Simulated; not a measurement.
The system is TiZn3.

```
Zn Ti
1.0
     3.88083    0.00000    0.00000
     0.00000    3.88083    0.00000
     0.00000    0.00000    3.88083
Zn Ti
3 1
Direct
  0.50000 0.00000 0.50000
  0.50000 0.50000 0.00000
  0.00000 0.50000 0.50000
  0.00000 0.00000 0.00000
```

The cell comes from a database or a generator and needn't be the stable form of this composition.

- Program: an electronic-structure code
- Task: relaxation of cell and atoms
- Functional: RPBE
- Potentials or basis: built-in PAW
- Cutoff: 420 eV (not typed: the program's choice for these potentials)
- k mesh: 7 × 7 × 7
- Occupations: fermi-dirac, width 0.05 eV
- Spin: no spin polarisation

At the start: volume 14.61 Å³/atom.

Where does the relaxation end?

It ends after 4 steps and the volume is 15.61 Å³/atom (+6.8 %); space group Pm-3m (No. 221, to 0.05 Å).

The path:
| step | energy change (eV) | largest force (eV/Å) | volume (Å³) |
| --- | --- | --- | --- |
| 1 | 0.0000 | 0.0000 | 58.45 |
| 2 | -0.0785 | 0.0000 | 62.24 |
| 3 | -0.0786 | 0.0000 | 62.43 |
| 4 | -0.0815 | 0.0000 | 62.43 |

Final structure:
```xyz
4
Lattice="3.9671 0.0000 0.0000 0.0000 3.9671 0.0000 0.0000 0.0000 3.9671" Properties=species:S:1:pos:R:3 pbc="T T T"
Zn    1.9835    0.0000    1.9835
Zn    1.9835    1.9835    0.0000
Zn    0.0000    1.9835    1.9835
Ti    0.0000    0.0000    0.0000
```

Caveat: the plane-wave basis is chosen anew once the cell has moved, so the energies of steps on either side of that aren't comparable; the PAW data sets come from PBE, with cores solved anew for the run's functional, which leaves a small shift of forces and pressure.

Cost: the RPBE cell relaxation behind this (4 atoms in its input) took 4.5 s (wall time) on 2 threads of Arm Neoverse V2, with a peak memory of 0.36 GiB. Launch command: `dft run input.yaml --threads 2 --pin off --max-ram 5632MiB --backend cpu --events-out ev --progress --plain --runs-dir out`. The host was shared, and the program was a development build.
